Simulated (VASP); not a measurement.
# TlBiTe2 under changes of volume

One of the cells (34.870 Å³/atom); the others are scaled copies at fixed shape and fractional positions:

```
Bi Tl Te
1.0
     2.27832    1.31539    7.75691
    -2.27832    1.31539    7.75691
     0.00000   -2.63078    7.75691
Bi Tl Te
1 1 2
Direct
  0.50000 0.50000 0.50000
  0.00000 0.00000 0.00000
  0.25000 0.25000 0.25000
  0.75000 0.75000 0.75000
```

```yaml
Program: VASP 6.6.1
Functional: PBE
Potentials_or_basis: VASP PAW PBE potentials, release 64 (Bi_d, Tl_d, Te)
Cutoff: 520 eV
k_mesh: 7 × 7 × 7
Occupations: fermi-dirac, width 0.05 eV
Spin: no spin polarisation
```

```tsv
volume (Å³/atom)	energy over the lowest point (meV/atom)	pressure (GPa)	gap on the mesh (eV)	largest force (eV/Å)
32.135	?	?	?	?
32.819	15.19	2.5	0.22	0.737
33.502	6.28	1.6	0.27	0.782
34.870	0.00	-0.1	0.36	0.862
35.553	1.83	-0.8	0.41	0.896
36.237	6.51	-1.4	0.45	0.928
```

Problem. What does the run at 32.135 Å³/atom give?

Solution. Energy over the lowest point 28.57 meV/atom; pressure 3.6 GPa; gap on the mesh 0.16 eV; largest force 0.687 eV/Å.

Worked out: A Birch-Murnaghan fit of order 3 (a polynomial in V^(-2/3)) to the other rows has its minimum at 34.81 Å³/atom with B0 = V·E''(V) = 38 GPa and B' = 4.7 at fixed shape and positions, which overstates the stiffness. It gives 28.59 meV/atom at 32.135 Å³/atom, against the run's 28.57, and -dE/dV = 3.7 GPa, against 3.6. A straight line through the other rows of the gap, of slope 2.33 eV per unit of ln V (its deformation potential), extrapolates to 0.17 eV, against the run's 0.16.

Energies are extrapolated to zero smearing.

Caveats: spin-orbit coupling is left out, which as a rule narrows the gap of such compounds by several tenths of an eV; an odd mesh through Γ misses points on the zone boundary, where band edges often lie; the cell's inner coordinates are idealised or old, which leaves forces on the atoms.

Timing: 6 timed runs behind this (PBE equation of state; inputs of 4 atoms) needed 4.2 to 9 min of wall time each (median 5.7 min), on one MPI rank of Intel Xeon Platinum 8559C (Emerald Rapids). Launch command: `mpirun -np 1 vasp_std > vasp.out`. The hosts were shared, so the times are rough.
